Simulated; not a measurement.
# CsO2 (I4/mmm): reference runs

Aim: a first look at CsO2 with PBE, on the cell as given and on a disturbed one.

Program: an electronic-structure code. These are calculated values, not measurements. Logs are shortened: lines on timing, memory, paths and dates and some standing lists are left out, and cuts for length are marked.

**1. Starting point**

Symmetry: I4/mmm, No. 139, tetragonal system. Conventional cell: a = 4.477 Å, b = 4.477 Å, c = 7.350 Å, α = 90.00°, β = 90.00°, γ = 90.00°. Cs (site symmetry 4/mmm) has 10 O at 3.08 to 3.22 Å as nearest neighbours. O (site symmetry 4mm) has 1 O at 1.19 Å as nearest neighbours.

**2. Single point, PBE**

Contents of input.yaml:

```yaml
crystal:
  lattice:
    - [-2.2385, 2.2385, 3.675]
    - [2.2385, -2.2385, 3.675]
    - [2.2385, 2.2385, -3.675]
  atoms:
    - { symbol: Cs, position: [0.0, 0.0, 0.0] }
    - { symbol: O, position: [0.5811, 0.5811, 0.0] }
    - { symbol: O, position: [0.4189, 0.4189, 0.0] }
hamiltonian:
  xc: pbe
  pseudopotentials: { kind: paw }
kpoints:
  mp_grid: { grid: [8, 8, 8] }
scf:
  occupations: { method: fermi_dirac, width: 0.05 }
output:
  forces: true
  stress: true
  eigenvalues: true
```

Potentials or basis: built-in PAW.

On the command line:

```console
dft run input.yaml --threads 2 --pin off --max-ram 5120MiB --backend cpu --events-out ev --progress --plain --runs-dir out
```

Log:

```text
Warning: RAYON_NUM_THREADS=2 ignored (pool sized by the plan → 2); use --threads N
Engine: dft, aarch64-unknown-linux-gnu
Pseudopotentials: kind: paw
Pseudopotential: Cs, paw, valence charge 9, recommended cutoff 420 eV (normal), Cs.paw
Pseudopotential: O, paw, valence charge 6, recommended cutoff 420 eV (normal), O.paw
Functional definition: PBE
  parameter kappa = 0.804
  parameter beta = 0.06672455060314922
  exchange = pbe_x(kappa = kappa, mu = beta*pi^2/3)
  correlation = pbe_c(beta = beta)
Crystal: 3 atoms, lattice volume = 73.660 Å³
Basis set: ecut = 420 eV, 1461 PW (Γ), exchange–correlation on 72×72×72 points (8 copies of the dense FFT grid, shifted against one another)
Bands: 15, of which v1, the nominal top of the filled ones, is band 11 counted from 1 (10 counted from 0)
Symmetry: 16 space group operations
Space group: I4/mmm (ITA 139), of the structure as read, at distance tolerance 4.2e-5 Å
k-points: 59 of 512
Non-local potential: Cs, projectors of the file, l = 0: 3, l = 1: 2, l = 2: 2, l = 3: 2
Non-local potential: O, projectors of the file, l = 0: 2, l = 1: 2, l = 2: 1
PAW form: soft (Blöchl's): semilocal exchange-correlation on the pseudo side does not see the compensation charge
PAW one-centre angular grid: Cs, 194 points (default); XC on 64 Gauss nodes
PAW one-centre angular grid: O, 110 points (default); XC on 64 Gauss nodes
Initial density: superposition of atomic densities (neutral atoms: chi_scale 0, normalization atom), corrected by the library's trained network
Initial wavefunctions: pseudopotential atomic-orbital guess
Functional: x = pbe(κ = 0.804, μ = 0.2195149727645171), c = pbe(β = 0.06672455060314922)
SCF iter   1: F=—  HF=-6802.538944 eV  |F-HF|=—  |Δ(HF+E_count)|=         —  Δρ=4.59e-3  dr2=2.55e-2  ethr=1.77e-3  ⟨swp⟩=6.3  Hψ=5535  notcnv=0
preconditioner: auto → LDOS  [metal: Δε(μ)=0.003 eV  Ē_g=11.938 eV  σ=0.050 eV  W_gap=0.02  n_scr=14 (ndim 8)  ℏωp=17.8 eV  f_vac=0.107  D(μ)=8.23/eV (n_scr^D=120)  β→1.0]
SCF iter   2: F=—  HF=-6802.533506 eV  |F-HF|=—  |Δ(HF+E_count)|=   5.44e-3  Δρ=2.46e-3  dr2=6.24e-3  ethr=1.21e-4  ⟨swp⟩=2.9  Hψ=2092  notcnv=0
SCF iter   3: F=—  HF=-6802.533078 eV  |F-HF|=—  |Δ(HF+E_count)|=   4.28e-4  Δρ=9.31e-4  dr2=8.32e-4  ethr=2.97e-5  ⟨swp⟩=3.0  Hψ=1700  notcnv=0
SCF iter   4: F=—  HF=-6802.532968 eV  |F-HF|=—  |Δ(HF+E_count)|=   1.10e-4  Δρ=1.57e-4  dr2=1.74e-5  ethr=3.96e-6  ⟨swp⟩=2.6  Hψ=1433  notcnv=0
SCF iter   5: F=—  HF=-6802.532967 eV  |F-HF|=—  |Δ(HF+E_count)|=   8.78e-7  Δρ=3.51e-5  dr2=7.57e-7  ethr=8.27e-8  ⟨swp⟩=2.0  Hψ=1426  notcnv=0
SCF iter   6: F=-6802.532967 eV  HF=-6802.532967 eV  |F-HF|=7.53e-9  |Δ(HF+E_count)|=   1.32e-7  Δρ=7.19e-6  dr2=2.13e-8  ethr=4.76e-10  ⟨swp⟩=7.0  Hψ=4789  notcnv=0
SCF 1 converged in 6 iterations: F = -6802.532967 eV  dr2 = 2.13e-8
SCF converged after 6 iterations
Free energy (F): -6802.532967 eV
Harris-Foulkes:  -6802.532967 eV  (|F-HF|=7.53e-9)
Internal energy: -6802.467961 eV  (E = F + TS)
E sigma→0 (E₀):  -6802.500464 eV
Entropy (-TS):   -0.065006 eV (-21.669 meV/atom)
Fermi energy:    4.877399 eV
--- Per-component energies (eV) ---
  E_band       = -118.041259
  E_kinetic    = 494.269793
  E_local      = -1303.557582  (includes V_loc(G=0)·N_el)
  E_nonlocal   = 128.411125
  E_hartree    = 483.999733
  E_xc         = -320.741308
  E_vxc        = -313.099031  (∫ρ·V_xc dr)
  E_paw        = -5382.824378  (= ΣΔE_a)
  E_vpaw       = -92.069459  (= ΣTr[D̂ρ^β])
  E_aug_tail   = 0.004907  (compensation charges beyond the density's cutoff)
  E_ewald      = -902.030251
  E_smearing   = -0.065006  (= −TS)
  E_closure    = 0.000000  (closes the sum)
  Σ components = -6802.532967   (vs F -6802.532967, Δ=0.00e0)
--- Forces (eV/Å), atoms counted from 1 ---
  atom   1  Cs     0.00000000     0.00000000     0.00000000
  atom   2  O      0.00000000    -0.00000000     9.22776921
  atom   3  O      0.00000000     0.00000000    -9.22776921
  max |Σ_I F_I| component: 2.17e-19 eV/Å
--- Stress (GPa, compression-positive) ---
       -0.214410      -0.000000       0.000000
       -0.000000      -0.214410      -0.000000
        0.000000       0.000000      22.677008
  P = ⅓ Tr σ = 7.4161 GPa (74.161 kbar)
--- Band table (eV; the first three rows and the last of 59) ---
  k-point 0: bands = ["-21.9829", "-16.7900", "-9.0396", "-3.7598", "-3.7598", "-3.3849", "-2.8981", "-1.9233", "-1.9233", "4.5260", "4.5260", "7.7789", "9.0709", "10.7418", "11.1823"]
  k-point 1: bands = ["-21.9796", "-16.7867", "-9.0491", "-3.8354", "-3.6780", "-3.3961", "-2.8303", "-2.2133", "-1.8932", "4.4551", "4.6438", "8.1767", "9.4714", "10.6356", "10.9405"]
  k-point 2: bands = ["-21.9725", "-16.7735", "-9.0735", "-4.0102", "-3.8276", "-3.4111", "-2.7016", "-2.3881", "-1.8183", "4.2872", "4.8540", "9.0669", "10.0366", "10.5809", "11.1383"]
  k-point 58: bands = ["-21.9704", "-16.7626", "-9.2403", "-4.0066", "-4.0066", "-3.5244", "-2.6994", "-1.7810", "-1.7810", "5.0024", "5.0024", "7.8642", "9.4841", "10.5785", "12.1717"]
```

Run time: 2.8 s. Hardware: 2 threads of Arm Neoverse V1, shared host; peak memory 0.37 GiB.

What came out:

- Free energy: -6802.5330 eV
- Pressure: 7.4 GPa
- Largest force: 9.228 eV/Å
- Band gap on the k mesh: none (metal or under the smearing width)

Forces on the atoms (eV/Å):
```
Cs   0.000  0.000  0.000
O    0.000  0.000  9.228
O    0.000  0.000 -9.228
```

Caveat: the pressure holds a Pulay correction of +0.4 GPa for the finite cutoff; an odd number of electrons without spin polarisation forces a metal; a magnetic or distorted state may lie lower.

**3. Single point, PBE (atoms moved at random, drawn with an rms of 0.05 Å)**

input.yaml, as its differences from that of step 2:

```diff
@@ -6,5 +6,5 @@
   atoms:
-    - { symbol: Cs, position: [0.0, 0.0, 0.0] }
-    - { symbol: O, position: [0.5811, 0.5811, 0.0] }
-    - { symbol: O, position: [0.4189, 0.4189, 0.0] }
+    - { symbol: Cs, position: [-0.007153, 0.010391, 0.002099] }
+    - { symbol: O, position: [0.578879, 0.588086, 0.011162] }
+    - { symbol: O, position: [0.417679, 0.410278, 0.001823] }
 hamiltonian:
```

Potentials or basis: built-in PAW.

On the command line:

```console
dft run input.yaml --threads 2 --pin off --max-ram 5120MiB --backend cpu --events-out ev --progress --plain --runs-dir out
```

Log:

```text
Warning: RAYON_NUM_THREADS=2 ignored (pool sized by the plan → 2); use --threads N
[... 9 set-up lines as earlier in the session ...]
Crystal: 3 atoms, lattice volume = 73.660 Å³
Basis set: ecut = 420 eV, 1461 PW (Γ), exchange–correlation on 72×72×72 points (8 copies of the dense FFT grid, shifted against one another)
Bands: 15, of which v1, the nominal top of the filled ones, is band 11 counted from 1 (10 counted from 0)
Symmetry: 1 space group operations
Space group: P1 (ITA 1), of the structure as read, at distance tolerance 4.2e-5 Å
k-points: 260 of 512 (time reversal used)
[... 38 lines left out ...]
  E_vpaw       = -91.691461  (= ΣTr[D̂ρ^β])
  E_aug_tail   = 0.004883  (compensation charges beyond the density's cutoff)
  E_ewald      = -908.395963
  E_smearing   = -0.066266  (= −TS)
  E_closure    = 0.000000  (closes the sum)
  Σ components = -6802.702195   (vs F -6802.702195, Δ=0.00e0)
--- Forces (eV/Å), atoms counted from 1 ---
  atom   1  Cs    -0.02925452     0.05172614    -0.04177808
  atom   2  O      0.31574916    -0.11092190     7.43939875
  atom   3  O     -0.28644859     0.05910434    -7.39730261
  max |Σ_I F_I| component: 3.18e-4 eV/Å
--- Stress (GPa, compression-positive) ---
       -0.118573      -0.040786       0.878329
       -0.040786      -0.159156      -0.242885
        0.878330      -0.242885      18.519450
  P = ⅓ Tr σ = 6.0806 GPa (60.806 kbar)
--- Band table (eV; the first three rows and the last of 260) ---
  k-point 0: bands = ["-21.5147", "-16.7806", "-9.1796", "-3.7169", "-3.7114", "-3.3924", "-2.8241", "-1.7528", "-1.7455", "4.3899", "4.3913", "7.7835", "9.0875", "10.7850", "11.1485"]
  k-point 1: bands = ["-21.5107", "-16.7781", "-9.1890", "-3.7918", "-3.6440", "-3.4013", "-2.7557", "-2.0345", "-1.7161", "4.3227", "4.5064", "8.1880", "9.4857", "10.6103", "10.9965"]
  k-point 2: bands = ["-21.5023", "-16.7667", "-9.2132", "-3.9657", "-3.7987", "-3.4165", "-2.6378", "-2.1949", "-1.6424", "4.1637", "4.7116", "9.0822", "10.0191", "10.5911", "11.1312"]
  k-point 259: bands = ["-21.4994", "-16.7565", "-9.3776", "-3.9633", "-3.9569", "-3.5270", "-2.6213", "-1.6137", "-1.6062", "4.8513", "4.8559", "7.8875", "9.4898", "10.5556", "12.1934"]
```

Wall time 25 s (2 threads of Arm Neoverse V1, shared host); peak memory 0.59 GiB.

What came out:

```
Free energy            : -6802.7022 eV
Pressure               : 6.1 GPa
Largest force          : 7.447 eV/Å
Band gap on the k mesh : none (metal or under the smearing width)
```

Forces on the atoms (eV/Å):
```
Cs  -0.029  0.052 -0.042
O    0.316 -0.111  7.439
O   -0.286  0.059 -7.397
```

Stress tensor (GPa, compression positive):
```
-0.12 -0.04  0.88
-0.04 -0.16 -0.24
 0.88 -0.24 18.52
```

Levels at points of the mesh, in eV from the Fermi level:
| k point | band 8 | band 9 | band 10 | band 11 | band 12 | band 13 | band 14 | band 15 |
| --- | --- | --- | --- | --- | --- | --- | --- | --- |
| (0.00, 0.00, 0.00) | -6.49 | -6.48 | -0.35 | -0.34 | 3.05 | 4.35 | 6.05 | 6.41 |
| (0.00, 0.00, -0.50) | -6.27 | -6.14 | -0.79 | 0.07 | 4.82 | 5.49 | 6.60 | 7.66 |
| (0.00, -0.50, 0.00) | -6.99 | -6.73 | -0.10 | -0.02 | 3.55 | 5.39 | 6.44 | 6.73 |
| (0.00, -0.50, -0.50) | -6.99 | -6.70 | -0.09 | -0.02 | 3.55 | 5.40 | 6.43 | 6.74 |
| (-0.50, 0.00, 0.00) | -6.99 | -6.69 | -0.09 | -0.03 | 3.55 | 5.41 | 6.42 | 6.76 |
| (-0.50, 0.00, -0.50) | -6.99 | -6.67 | -0.08 | -0.03 | 3.54 | 5.42 | 6.40 | 6.78 |
| (-0.50, -0.50, 0.00) | -6.27 | -6.14 | -0.79 | 0.07 | 4.84 | 5.46 | 6.60 | 7.65 |
| (-0.50, -0.50, -0.50) | -6.35 | -6.34 | 0.12 | 0.12 | 3.15 | 4.75 | 5.82 | 7.46 |

Caveat: the pressure holds a Pulay correction of +0.4 GPa for the finite cutoff; an odd number of electrons without spin polarisation forces a metal; a magnetic or distorted state may lie lower.
